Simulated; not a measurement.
# MnRh: the effect of fixed moment

MnRh:

```xyz
2
Lattice="3.0440 0.0000 0.0000 0.0000 3.0440 0.0000 0.0000 0.0000 3.0440" Properties=species:S:1:pos:R:3 pbc="T T T"
Rh    1.5220    1.5220    1.5220
Mn    0.0000    0.0000    0.0000
```

Alike in all runs:

```yaml
Program: an electronic-structure code
Task: single point
Functional: PBE
Potentials_or_basis: built-in PAW
Cutoff: "420 eV (not typed: the program's choice for these potentials)"
k_mesh: 7 × 7 × 7
Occupations: fermi-dirac, width 0.05 eV
```

```csv
fixed moment,spin,starting moments,energy over the lowest run (meV/atom),pressure (GPa)
0,"collinear spin, program default start",-,578.6,-19.2
1.1,"collinear spin, ferromagnetic start","[0.1434782609, 0.9565217391] μB",471.7,-14.2
2.3,"collinear spin, ferromagnetic start","[0.3, 2.0] μB",242.4,-9.3
3.4,"collinear spin, ferromagnetic start","[0.4434782609, 2.9565217391] μB",42.4,-5.2
4.6,"collinear spin, ferromagnetic start","[0.6, 4.0] μB",0.0,2.0
5.8,"collinear spin, ferromagnetic start","[0.7565217391, 5.0434782609] μB",441.4,16.1
6.9,"collinear spin, ferromagnetic start","[0.9, 6.0] μB",?,?
9.2,"collinear spin, ferromagnetic start","[1.2, 8.0] μB",5835.7,98.8
```

Problem. What does the run with fixed moment 6.9 give?

Solution. Energy over the lowest run 1417.8 meV/atom; pressure 34.8 GPa.

Worked out: A parabola through the other rows of the energy over the lowest run, of slope 1190 meV/atom per unit of fixed moment there, gives 2117.8 meV/atom, against the run's 1417.8. A parabola through the other rows of the pressure, of slope 20.1 GPa per unit of fixed moment there, gives 41.4 GPa, against the run's 34.8.

Caveats: the total moment is fixed, so each spin has its own Fermi level; the thresholds are loose for stress; the starting moments weren't kept (some runs); the pressure on the cell as given is tens of GPa (some runs).

Run times: 8 timed runs behind this (PBE single point; inputs of 2 atoms) needed 0.97 to 2.1 s of wall time each (median 1.6 s), on 2 threads of Arm Neoverse V1. Launch command: `dft run input.yaml --threads 2 --pin off --max-ram 5632MiB --backend cpu --events-out ev --progress --plain --runs-dir out`. The hosts were shared, so the times are rough. The program was a development build.
